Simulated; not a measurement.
Computed with DFT PBE, scalar-relativistic, plane waves, PAW.

Levels along Γ–X–M–Γ–R–X | R–M, in eV from the Fermi level, sorted by energy at each point. Points in fractions of the primitive reciprocal vectors: Γ (0.000 0.000 0.000), X (0.000 0.500 0.000), M (0.500 0.500 0.000), R (0.500 0.500 0.500).
```csv
point,"k (1/Å, with 2π)",band 20,band 21,band 22,band 23,band 24,band 25,band 26
Γ,0.000,-3.73,-0.78,-0.78,-0.78,-0.16,-0.16,0.95
-,0.114,-3.76,-0.77,-0.67,-0.67,-0.09,-0.07,0.96
-,0.227,-3.84,-0.74,-0.39,-0.39,0.09,0.17,0.99
-,0.341,-3.94,-0.71,0.00,0.00,0.33,0.48,1.04
-,0.454,-4.04,-0.66,0.38,0.38,0.52,0.72,1.11
-,0.568,-4.11,-0.62,0.62,0.66,0.66,0.86,1.14
-,0.681,-4.16,-0.60,0.66,0.80,0.80,0.92,1.15
X,0.794,-4.18,-0.59,0.68,0.83,0.83,0.93,1.15
-,0.908,-4.24,-0.50,0.68,0.81,0.84,0.94,1.14
-,1.022,-4.38,-0.26,0.68,0.78,0.85,0.95,1.11
-,1.135,-4.45,0.06,0.69,0.73,0.88,0.97,1.08
-,1.248,-4.15,0.40,0.70,0.71,0.92,1.00,1.06
-,1.362,-3.94,0.69,0.71,0.71,0.96,1.03,1.05
-,1.476,-3.82,0.72,0.72,0.88,0.99,1.04,1.05
M,1.589,-3.79,0.72,0.72,0.94,1.00,1.05,1.06
-,1.750,-3.86,0.69,0.73,0.83,0.98,1.03,1.04
-,1.910,-4.04,0.58,0.58,0.74,0.85,0.99,1.04
-,2.071,-4.23,0.27,0.36,0.56,0.72,0.96,1.05
-,2.231,-4.23,-0.09,0.04,0.15,0.62,0.85,1.05
-,2.392,-3.97,-0.43,-0.29,-0.28,0.33,0.50,1.02
-,2.552,-3.79,-0.69,-0.64,-0.60,-0.01,0.02,0.97
Γ,2.712,-3.73,-0.78,-0.78,-0.78,-0.16,-0.16,0.95
-,2.909,-3.88,-0.60,-0.58,-0.58,0.09,0.09,0.98
-,3.106,-4.19,-0.22,-0.22,-0.17,0.62,0.62,1.02
-,3.302,-4.45,0.17,0.17,0.31,0.91,0.91,0.97
-,3.499,-4.25,0.50,0.50,0.68,0.91,1.02,1.02
-,3.696,-4.00,0.68,0.68,0.83,0.91,1.06,1.06
-,3.892,-3.81,0.75,0.75,0.79,1.01,1.14,1.14
R,4.089,-3.75,0.77,0.77,0.77,1.06,1.24,1.24
-,4.249,-3.78,0.76,0.76,0.78,1.03,1.16,1.17
-,4.410,-3.90,0.71,0.73,0.81,0.96,1.08,1.08
-,4.570,-4.13,0.66,0.67,0.83,0.87,1.03,1.03
-,4.731,-4.47,0.42,0.64,0.73,0.94,0.99,1.00
-,4.891,-4.55,-0.01,0.69,0.69,0.92,0.96,1.03
-,5.052,-4.30,-0.42,0.68,0.79,0.86,0.94,1.11
X,5.212,-4.18,-0.59,0.68,0.83,0.83,0.93,1.15
R,5.212,-3.75,0.77,0.77,0.77,1.06,1.24,1.24
-,5.326,-3.75,0.77,0.77,0.77,1.04,1.20,1.20
-,5.439,-3.75,0.75,0.75,0.78,1.01,1.14,1.14
-,5.553,-3.76,0.74,0.74,0.81,0.98,1.10,1.10
-,5.666,-3.77,0.73,0.73,0.85,0.95,1.08,1.08
-,5.780,-3.78,0.72,0.72,0.92,0.94,1.04,1.07
-,5.893,-3.78,0.72,0.72,0.94,1.00,1.01,1.06
M,6.007,-3.79,0.72,0.72,0.94,1.00,1.05,1.06
```

The cell has space group Pm-3m, 5 atoms and 41 electrons in the valence of the PAW potentials, and holds 3 elements, among them La; it is relaxed at this level.

Cutoff 420 eV, k mesh 10×10×10. No spin polarisation.

Which material gives these bands?

LaTiO3, conventional cell a = 3.954 Å (cubic). Other compounds weren't ruled out.

Spin-orbit coupling is left out, which matters for the bands of heavy elements. Spin polarisation was left out, and a magnetic state may lie lower.

It was relaxed from a cell as deposited in COD.

Wall times with 5 atoms in the input, where recorded: PBE cell relaxation, 25 s; PBE single point, 28 s. They ran on one thread of AMD EPYC 9R45 (Zen 5). Launch command: `dft run input.yaml --threads 1 --pin off --max-ram 2560MiB --backend cpu --events-out ev --progress --plain --runs-dir out`. Each time covers all that its run computed. The hosts were shared, so the times are rough. The program was a development build.
